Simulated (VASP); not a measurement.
# Al2O3 (R3m) in VASP: a series of runs

One crystal, Al2O3, is run at these levels: r2SCAN; tasks: equation of state.

All numbers are computed with VASP 6.6.1; they aren't measurements. Logs are shortened: lines on timing, memory, paths and dates and some standing lists are left out, and cuts for length are marked.

### 1 The crystal as given

It takes space group R3m (No. 160, trigonal). The conventional cell has a = 3.001 Å, b = 3.001 Å, c = 17.314 Å, α = 90.00°, β = 90.00°, γ = 120.00°. Al (site symmetry 3m) is surrounded by 5 O at 1.73 to 1.96 Å. Al (site symmetry 3m) has 6 O at 1.96 to 1.98 Å as nearest neighbours. O (site symmetry 3m) has 4 Al at 1.96 Å as nearest neighbours. O (site symmetry 3m) has 4 Al at 1.92 to 1.98 Å as nearest neighbours. O (site symmetry 3m) is surrounded by 3 Al at 1.73 Å.

Measurements of this composition are mostly on another form, of space group No. 167.

### 2 Equation of state, r2SCAN, 8.64 Å³/atom (a relaxed cell with its volume scaled by 0.96)

INCAR reads:

```
  PREC = Accurate
  ENCUT = 520
  EDIFF = 1E-6
  ISMEAR = 0
  SIGMA = 0.02
  LREAL = F
  LASPH = T
  NELM = 100
  ALGO = Normal
  ISIF = 2
  LWAVE = F
  LCHARG = F
  METAGGA = R2SCAN
  LMIXTAU = T
  KPAR = 2
```

KPOINTS reads:

```
Automatic mesh
0
Gamma
  8 8 8
```

POSCAR reads:

```
Al2O3                                   
1.0
    1.4801696421      0.8545763413      5.6933877112
   -1.4801696421      0.8545763413      5.6933877112
    0.0000000000     -1.7091526827      5.6933877112
  Al              O             
     2     3
Direct
     0.3067065177196414    0.3067065177196414    0.3067065177196414
     0.8069920071720459    0.8069920071720459    0.8069920071720459
     0.1935382853992836    0.1935382853992836    0.1935382853992836
     0.4178687898404742    0.4178687898404742    0.4178687898404742
     0.9718933798685586    0.9718933798685586    0.9718933798685586
```

Potentials or basis: VASP PAW PBE potentials, release 64 (Al, O).

Run with:

```bash
> cat potpaw_PBE.64/Al/POTCAR potpaw_PBE.64/O/POTCAR > POTCAR
> mpirun -np 2 vasp_std > vasp.out
```

OUTCAR:

```text
PREC = Accurate
   ENCUT = 520
   EDIFF = 1E-6
   ISMEAR = 0
   LREAL = F
   LASPH = T
   NELM = 100
   ISIF = 2
   METAGGA = R2SCAN

 ion  position               nearest neighbor table
   1  0.307  0.307  0.307-   5 1.71   5 1.71   5 1.71   4 1.90   3 1.93   2 3.32   2 3.32   2 3.32
                             2 3.32   2 3.32   2 3.32
   2  0.807  0.807  0.807-   3 1.94   3 1.94   3 1.94   4 1.96   4 1.96   4 1.96   1 3.32   1 3.32
                             1 3.32   1 3.32   1 3.32   1 3.32
   3  0.194  0.194  0.194-   1 1.93   2 1.94   2 1.94   2 1.94
   4  0.418  0.418  0.418-   1 1.90   2 1.96   2 1.96   2 1.96
   5  0.972  0.972  0.972-   1 1.71   1 1.71   1 1.71

  LATTYP: Found a trigonal (rhomboedric) cell.
 ALAT       =     5.9443979109
 COS(alpha) =     0.8759955600

  Lattice vectors:

 A1 = (   1.4801696421,   0.8545763413,   5.6933877112)
 A2 = (  -1.4801696421,   0.8545763413,   5.6933877112)
 A3 = (   0.0000000000,  -1.7091526827,   5.6933877112)

Analysis of symmetry for initial positions (statically):
=====================================================================
 Subroutine PRICEL returns:
 Original cell was already a primitive cell.

 Routine SETGRP: Setting up the symmetry group for a
 trigonal (rhombohedral) supercell.

 Subroutine GETGRP returns: Found  6 space group operations
 (whereof  6 operations were pure point group operations)
 out of a pool of 12 trial point group operations.

The static configuration has the point symmetry C_3v.

Analysis of symmetry for dynamics (positions and initial velocities):
=====================================================================
 Subroutine PRICEL returns:
 Original cell was already a primitive cell.

 Routine SETGRP: Setting up the symmetry group for a
 trigonal (rhombohedral) supercell.

 Subroutine GETGRP returns: Found  6 space group operations
 (whereof  6 operations were pure point group operations)
 out of a pool of 12 trial point group operations.

The dynamic configuration has the point symmetry C_3v.

 Subroutine INISYM returns: Found  6 space group operations
 (whereof  6 operations are pure point group operations),
 and found     1 'primitive' translations

----------------------------------------------------------------------------------------

                                     Primitive cell

  volume of cell :      43.2100

  direct lattice vectors                    reciprocal lattice vectors
     1.480169642  0.854576341  5.693387711     0.337799118  0.195028412  0.058547450
    -1.480169642  0.854576341  5.693387711    -0.337799118  0.195028412  0.058547450
     0.000000000 -1.709152683  5.693387711     0.000000000 -0.390056824  0.058547450

  length of vectors
     5.944397911  5.944397911  5.944397911     0.394426330  0.394426330  0.394426330

  position of ions in fractional coordinates (direct lattice)
     0.306706518  0.306706518  0.306706518
     0.806992007  0.806992007  0.806992007
     0.193538285  0.193538285  0.193538285
     0.417868790  0.417868790  0.417868790
     0.971893380  0.971893380  0.971893380

  ion indices of the primitive-cell ions
   primitive index   ion index
                 1           1
                 2           2
                 3           3
                 4           4
                 5           5

----------------------------------------------------------------------------------------

 KPOINTS: Automatic mesh

Automatic generation of k-mesh.
 Grid dimensions read from file:
 generate k-points for:    8    8    8

 Generating k-lattice:

  Cartesian coordinates                     Fractional coordinates (reciprocal lattice)
     0.042224890  0.024378551  0.007318431     0.125000000 -0.000000000 -0.000000000
    -0.042224890  0.024378551  0.007318431    -0.000000000  0.125000000 -0.000000000
     0.000000000 -0.048757103  0.007318431     0.000000000  0.000000000  0.125000000

  Length of vectors
     0.049303291  0.049303291  0.049303291

  Shift w.r.t. Gamma in fractional coordinates (k-lattice)
     0.000000000  0.000000000  0.000000000

 Subroutine IBZKPT returns following result:
 ===========================================

 Found     65 irreducible k-points:

 Following reciprocal coordinates:
            Coordinates               Weight
  0.000000  0.000000  0.000000      1.000000
  0.125000 -0.000000 -0.000000      6.000000
  0.250000 -0.000000 -0.000000      6.000000
  0.375000 -0.000000  0.000000      6.000000
  0.500000 -0.000000 -0.000000      3.000000
  0.125000  0.125000 -0.000000      6.000000
[... 16 lines left out ...]
  0.250000  0.125000  0.125000      6.000000
  0.375000  0.125000  0.125000      6.000000
 [... further k-points ...]
   k-points           NKPTS =     65   k-points in BZ     NKDIM =     65   number of bands    NBANDS=     16
   number of dos      NEDOS =    301   number of ions     NIONS =      5
   total plane-waves  NPLWV = 110592
   dimension x,y,z NGX =    48 NGY =   48 NGZ =   48
   dimension x,y,z NGXF=    96 NGYF=   96 NGZF=   96
   ions per type =               2   3
   NGX,Y,Z   is equivalent  to a cutoff of  13.42, 13.42, 13.42 a.u.
   NGXF,Y,Z  is equivalent  to a cutoff of  26.85, 26.85, 26.85 a.u.
 SYSTEM =  unknown system
   PREC   = accura    normal or accurate (medium, high low for compatibility)
   ISTART =      0    job   : 0-new  1-cont  2-samecut
   ICHARG =      2    charge: 1-file 2-atom 10-const
   ISPIN  =      1    spin polarized calculation?
   LNONCOLLINEAR =      F non collinear calculations
   LSORBIT =      F    spin-orbit coupling
   LASPH  =      T    aspherical Exc in radial PAW
   ENCUT  =  520.0 eV  38.22 Ry    6.18 a.u.  11.05 11.05 11.05*2*pi/ulx,y,z
   NELM   =    100;   NELMIN=  2; NELMDL= -5     # of ELM steps
   EDIFF  = 0.1E-05   stopping-criterion for ELM
   LREAL  =      F    real-space projection
   EDIFFG = 0.1E-04   stopping-criterion for IOM
   NSW    =      0    number of steps for IOM
   IBRION =     -1    ionic relax: 0-MD 1-quasi-New 2-CG
   NFREE  =      0    steps in history (QN), initial steepest desc. (CG)
   ISIF   =      2    stress and relaxation
   ISYM   =      2    0-nonsym 1-usesym 2-fastsym
   POTIM  = 0.5000    time-step for ionic-motion
   TEBEG  =    0.0;   TEEND  =   0.0 temperature during run
   PSTRESS=    0.0 pullay stress
   NELECT =      24.0000    total number of electrons
   NUPDOWN=      -1.0000    fix difference up-down
   EMIN   =  10.00;   EMAX   =-10.00  energy-range for DOS
   EFERMI =   0.00;   METHOD = LEGACY
   ISMEAR =     0;   SIGMA  =   0.02  broadening in eV -4-tet -1-fermi 0-gaus
   EFERMI_NEDOS =   21; number of points for ismear=-14 and -15
   IALGO  =     38    algorithm
   IMIX   =      4    mixing-type and parameters
     AMIX     =   0.40;   BMIX     =  1.00
     AMIX_MAG =   1.60;   BMIX_MAG =  1.00
  volume/ion in A,a.u.               =       8.64        58.32
  Fermi-wavevector in a.u.,A,eV,Ry     =   1.345707  2.543017 24.639156  1.810927
  Thomas-Fermi vector in A             =   2.473598
   LORBIT       =      0    0 simple, 1 ext, 2 COOP (PROOUT), +10 PAW based schemes
   METAGGA = R2SCAN    functional components
   LHFCALC =     F    Hartree Fock is set to
   AEXX    =    0.0000 exact exchange contribution
   IVDW    =     0    specifies the selected vdW correction
   LEPSILON=     F    determine dielectric tensor
   LRPA    =     F    only Hartree local field effects (RPA)
 non-spin polarized calculation
 Gauss-broadening in eV      SIGMA  =   0.02
  energy-cutoff  :      520.00
  volume of cell :       43.21
 maximum number of plane-waves:      1194
 NGX is ok and might be reduce to    48
   NGX = 23   NGY = 23   NGZ = 23

 number of electron      24.0000001 magnetization

 Free energy of the ion-electron system (eV)
  ---------------------------------------------------
  ext. energy  EPLUGINS =         0.00000000
  ---------------------------------------------------
  free energy    TOTEN  =       -47.52566832 eV

  energy without entropy =      -47.52566832  energy(sigma->0) =      -47.52566832

 E-fermi :   6.5365     XC(G=0): -12.0887

 val. band max:        6.4127553910   @ k =   0.0000   0.0000   0.0000
 cond. band min:      11.8906951320   @ k =   0.0000   0.0000   0.0000
 fundamental gap:      5.4779397410
 Fermi energy:         6.5364793403

 k-point     1 :       0.0000    0.0000    0.0000
  band No.  band energies     occupation
      1     -14.7338      2.00000
      2     -12.8832      2.00000
      3     -11.6869      2.00000
      4       1.1605      2.00000
      5       1.7060      2.00000
      6       2.3005      2.00000
[... 8 lines left out ...]
     15      15.5435      0.00000
     16      20.3331      0.00000

 k-point     2 :       0.1250   -0.0000   -0.0000
  band No.  band energies     occupation
      1     -14.5658      2.00000
      2     -12.7923      2.00000
      3     -11.6212      2.00000
      4       0.7421      2.00000
      5       1.5542      2.00000
      6       2.2055      2.00000
[... 8 lines left out ...]
     15      15.9476      0.00000
     16      19.8087      0.00000

 k-point     3 :       0.2500   -0.0000   -0.0000
  band No.  band energies     occupation
      1     -14.1184      2.00000
      2     -12.5507      2.00000
      3     -11.4951      2.00000
      4      -0.1366      2.00000
      5       1.0553      2.00000
      6       1.9889      2.00000
[... 8 lines left out ...]
     15      16.9918      0.00000
     16      19.1130      0.00000
[... 362 lines left out ...]
 k-point    23 :       0.2500    0.1250    0.1250
  band No.  band energies     occupation
      1     -14.5195      2.00000
      2     -12.9481      2.00000
      3     -11.4999      2.00000
      4       0.5789      2.00000
      5       1.6240      2.00000
      6       2.2045      2.00000
[... 8 lines left out ...]
     15      16.0190      0.00000
     16      19.8554      0.00000

 k-point    24 :       0.3750    0.1250    0.1250
  band No.  band energies     occupation
      1     -14.0715      2.00000
      2     -12.6879      2.00000
      3     -11.4025      2.00000
      4      -0.0298      2.00000
      5       1.1281      2.00000
      6       1.9863      2.00000
[... 8 lines left out ...]
     15      17.2929      0.00000
     16      19.1537      0.00000

 [... further k-points ...]

------------------------ aborting loop because EDIFF is reached ----------------------------------------

  FORCE on cell =-STRESS in cart. coord.  units (eV):
  Direction    XX          YY          ZZ          XY          YZ          ZX
  --------------------------------------------------------------------------------------
  -------------------------------------------------------------------------------------
  Total        3.1610675      3.1610675      2.6036891      0.0000000     -0.0000000      0.0000000
  in kB      117.2087353    117.2087353     96.5417899      0.0000000     -0.0000000      0.0000000
  external PRESSURE =     110.3197535 kB  Pullay stress =       0.0000000 kB

 VOLUME and BASIS-vectors are now :
 -----------------------------------------------------------------------------
  energy-cutoff  :      520.00
  volume of cell :       43.21
      direct lattice vectors                 reciprocal lattice vectors
     1.480169642  0.854576341  5.693387711     0.337799118  0.195028412  0.058547450
    -1.480169642  0.854576341  5.693387711    -0.337799118  0.195028412  0.058547450
     0.000000000 -1.709152683  5.693387711     0.000000000 -0.390056824  0.058547450

 POSITION                                       TOTAL-FORCE (eV/Angst)
 -----------------------------------------------------------------------------------
      0.00000     -0.00000      5.23860         0.000000      0.000000     -0.014803
      0.00000     -0.00000     13.78356         0.000000      0.000000     -0.020021
      0.00000     -0.00000      3.30567         0.000000     -0.000000      0.122111
      0.00000     -0.00000      7.13727         0.000000      0.000000     -0.083684
      0.00000     -0.00000     16.60010         0.000000      0.000000     -0.003604
 -----------------------------------------------------------------------------------
    total drift:                                0.000000      0.000000      0.015445

  FREE ENERGIE OF THE ION-ELECTRON SYSTEM (eV)
  ---------------------------------------------------
  free  energy   TOTEN  =       -47.5256683247 eV

  energy  without entropy=      -47.5256683247  energy(sigma->0) =      -47.52566832
```

Run time: 3.2 min. Hardware: 2 MPI ranks of Intel Xeon 6975P-C (Granite Rapids), shared host; peak memory 0.36 GiB.

What came out:

- Free energy: -47.5257 eV
- Pressure: 11.0 GPa
- Largest force: 0.122 eV/Å
- Band gap on the k mesh: 5.48 eV, direct

Caveat: the PAW data sets were made with another functional, which shifts forces and pressure a little.

### 3 Equation of state, r2SCAN, 8.82 Å³/atom (a relaxed cell with its volume scaled by 0.98)

INCAR is that of step 2.

KPOINTS is that of step 2.

POSCAR, as its differences from that of step 2:

```diff
@@ -2,5 +2,5 @@
 1.0
-    1.4801696421      0.8545763413      5.6933877112
-   -1.4801696421      0.8545763413      5.6933877112
-    0.0000000000     -1.7091526827      5.6933877112
+    1.4903780312      0.8604701575      5.7326536949
+   -1.4903780312      0.8604701575      5.7326536949
+    0.0000000000     -1.7209403150      5.7326536949
   Al              O
```

Potentials or basis: VASP PAW PBE potentials, release 64 (Al, O).

Run with:

```bash
> cat potpaw_PBE.64/Al/POTCAR potpaw_PBE.64/O/POTCAR > POTCAR
> mpirun -np 2 vasp_std > vasp.out
```

Run time: 3.3 min. Hardware: 2 MPI ranks of Intel Xeon 6975P-C (Granite Rapids), shared host; peak memory 0.35 GiB.

The run converged. Its results:

```
Free energy            : -47.5735 eV
Pressure               : 5.4 GPa
Largest force          : 0.061 eV/Å
Band gap on the k mesh : 5.28 eV, direct
```

Caveat: the PAW data sets were made with another functional, which shifts forces and pressure a little.

### 4 Equation of state, r2SCAN, 9.00 Å³/atom

INCAR is that of step 3.

KPOINTS is that of step 3.

POSCAR, as its differences from that of step 3:

```diff
@@ -2,5 +2,5 @@
 1.0
-    1.4903780312      0.8604701575      5.7326536949
-   -1.4903780312      0.8604701575      5.7326536949
-    0.0000000000     -1.7209403150      5.7326536949
+    1.5004484585      0.8662843214      5.7713890164
+   -1.5004484585      0.8662843214      5.7713890164
+    0.0000000000     -1.7325686429      5.7713890164
   Al              O
```

Run with:

```bash
> cat potpaw_PBE.64/Al/POTCAR potpaw_PBE.64/O/POTCAR > POTCAR
> mpirun -np 2 vasp_std > vasp.out
```

Run time: 3.1 min. Hardware: 2 MPI ranks of Intel Xeon 6975P-C (Granite Rapids), shared host; peak memory 0.36 GiB.

Results (log left out):

```
Free energy            : -47.5912 eV
Pressure               : 0.3 GPa
Largest force          : 0.007 eV/Å
Band gap on the k mesh : 5.10 eV, direct
```

Caveat: the PAW data sets were made with another functional, which shifts forces and pressure a little.

### 5 Equation of state, r2SCAN, 9.18 Å³/atom (a relaxed cell with its volume scaled by 1.02)

INCAR is that of step 4.

KPOINTS is that of step 4.

POSCAR, as its differences from that of step 4:

```diff
@@ -2,5 +2,5 @@
 1.0
-    1.5004484585      0.8662843214      5.7713890164
-   -1.5004484585      0.8662843214      5.7713890164
-    0.0000000000     -1.7325686429      5.7713890164
+    1.5103854929      0.8720214708      5.8096112497
+   -1.5103854929      0.8720214708      5.8096112497
+    0.0000000000     -1.7440429418      5.8096112497
   Al              O
```

Run with:

```bash
> cat potpaw_PBE.64/Al/POTCAR potpaw_PBE.64/O/POTCAR > POTCAR
> mpirun -np 2 vasp_std > vasp.out
```

Run time: 3.3 min. Hardware: 2 MPI ranks of Intel Xeon 6975P-C (Granite Rapids), shared host; peak memory 0.36 GiB.

It converged, with:

```
Free energy            : -47.5816 eV
Pressure               : -4.3 GPa
Largest force          : 0.048 eV/Å
Band gap on the k mesh : 4.92 eV, direct
```

Caveat: the PAW data sets were made with another functional, which shifts forces and pressure a little.

### 6 Equation of state, r2SCAN, 9.36 Å³/atom (a relaxed cell with its volume scaled by 1.04)

INCAR is that of step 5.

KPOINTS is that of step 5.

POSCAR, as its differences from that of step 5:

```diff
@@ -2,5 +2,5 @@
 1.0
-    1.5103854929      0.8720214708      5.8096112497
-   -1.5103854929      0.8720214708      5.8096112497
-    0.0000000000     -1.7440429418      5.8096112497
+    1.5201934657      0.8776841066      5.8473370551
+   -1.5201934657      0.8776841066      5.8473370551
+    0.0000000000     -1.7553682133      5.8473370551
   Al              O
```

Potentials or basis: VASP PAW PBE potentials, release 64 (Al, O).

Run with:

```bash
> cat potpaw_PBE.64/Al/POTCAR potpaw_PBE.64/O/POTCAR > POTCAR
> mpirun -np 2 vasp_std > vasp.out
```

Run time: 3.4 min. Hardware: 2 MPI ranks of Intel Xeon 6975P-C (Granite Rapids), shared host; peak memory 0.36 GiB.

Results (log left out):

```
Free energy            : -47.5474 eV
Pressure               : -8.4 GPa
Largest force          : 0.097 eV/Å
Band gap on the k mesh : 4.74 eV, direct
```

Caveat: the PAW data sets were made with another functional, which shifts forces and pressure a little.

### 7 Equation of state, r2SCAN

Potentials or basis: VASP PAW PBE potentials, release 64 (Al, O).

No new run: the results of the series are fitted here.

What came out:

- Equilibrium volume: 9.03 Å³/atom
- Bulk modulus at fixed shape and positions: 240 GPa
- Pressure derivative of the bulk modulus: 4.1 (rough: it moves with the points fitted)

Energy against volume, from the lowest point:
| volume (Å³/atom) | energy (meV/atom) |
| --- | --- |
| 8.642 | 13.12 |
| 8.822 | 3.54 |
| 9.002 | 0.00 |
| 9.182 | 1.92 |
| 9.362 | 8.76 |

Caveat: the cell was scaled at fixed shape and fractional positions, which overstates the stiffness of a crystal with free parameters, most of all of layers and chains; the PAW data sets were made with another functional, which shifts forces and pressure a little.

### 8 For comparison

An earlier run on the cell as given: functional PBE; potentials or basis VASP PAW PBE potentials, release 64 (Al, O); cutoff 520 eV; k mesh 10 × 10 × 10; occupations fermi-dirac, width 0.05 eV; no spin polarisation.

* Pressure: 7.7 GPa
* Largest force: 0.077 eV/Å
* Band gap on the k mesh: 4.30 eV, direct
